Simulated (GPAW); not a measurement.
The system is Sc.

```
Sc
1.0
     3.30900    0.00000    0.00000
    -1.65450    2.86568    0.00000
     0.00000    0.00000    5.27330
Sc
2
Direct
  0.66667 0.33333 0.75000
  0.33333 0.66667 0.25000
```

| Property | Result |
| --- | --- |
| Program | GPAW 26.7.0 |
| Task | relaxation of cell and atoms |
| Functional | PBE |
| Dispersion | D4 |
| Potentials or basis | GPAW PAW data sets (gpaw-data 1.2.1) |
| Cutoff | 600 eV |
| Basis | pw |
| k mesh | 7 × 7 × 4 |
| Occupations | fermi-dirac, width 0.05 eV |
| Spin | no spin polarisation |

At the start: pressure -2.6 GPa; volume 25.00 Å³/atom.

Task: Where does the relaxation end?

Result: Over 7 steps the energy falls by 14.5 meV/atom and the volume is 23.81 Å³/atom (-4.8 %); space group P6_3/mmc (No. 194, to 0.05 Å).

Step by step:
| step | energy change (eV) | largest force (eV/Å) | pressure (GPa) | volume (Å³) |
| --- | --- | --- | --- | --- |
| 1 | 0.0000 | 0.0000 | -2.57 | 50.00 |
| 2 | -0.0079 | 0.0005 | -2.16 | 49.58 |
| 3 | -0.0279 | 0.0004 | 0.37 | 47.29 |
| 4 | -0.0282 | 0.0010 | 0.18 | 47.44 |
| 5 | -0.0286 | 0.0000 | -0.02 | 47.61 |
| 6 | -0.0289 | 0.0002 | -0.11 | 47.67 |
| 7 | -0.0290 | 0.0002 | -0.05 | 47.62 |

Final structure:
```xyz
2
Lattice="3.2853 0.0000 0.0000 -1.6426 2.8451 0.0000 0.0000 0.0000 5.0950" Properties=species:S:1:pos:R:3 pbc="T T T"
Sc    1.6426    0.9484    3.8212
Sc    0.0000    1.8967    1.2738
```

Caveat: the real-space grid changes only in steps as the cell moves; pairwise dispersion overbinds metals, which lowers pressure and volume.

Time and hardware: a run of the PBE+D4 cell relaxation behind this (2 atoms in its input) took 95 s of wall time on one thread of Arm Neoverse V1. The host was shared with other jobs, which can slow a run.
